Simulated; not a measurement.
# ScF3: equation of state with PBE

Crystal: ScF3.

```
Sc F
1.0
     4.01245    0.00000    0.00000
     0.00000    4.01245    0.00000
     0.00000    0.00000    4.01245
Sc F
1 3
Direct
  0.00000 0.00000 0.00000
  0.00000 0.00000 0.50000
  0.00000 0.50000 0.00000
  0.50000 0.00000 0.00000
```

```
Program             : unnamed code
Task                : equation of state
Functional          : PBE
Potentials or basis : all-electron LAPW, scalar-relativistic
Basis error allowed : 0.001 eV/atom
k mesh              : 7 × 7 × 7
Occupations         : fermi-dirac, width 0.05 eV
Spin                : no spin polarisation
```

```yaml
Equilibrium_volume: 16.77 Å³/atom
Bulk_modulus: 89 GPa
Pressure_derivative_of_the_bulk_modulus: 4.4
```

Energy against volume, from the lowest point:
| volume (Å³/atom) | energy (meV/atom) |
| --- | --- |
| 15.181 | 50.41 |
| 15.504 | 30.84 |
| 15.827 | 16.52 |
| 16.150 | 6.91 |
| 16.473 | 1.54 |
| 16.796 | 0.00 |
| 17.119 | 1.92 |

All runs of the series together: 50 s on 2 threads of Arm Neoverse V2, on a shared host.

PBE usually gives volumes a little too large and moduli too small. Zero-point motion and thermal expansion aren't in these numbers.
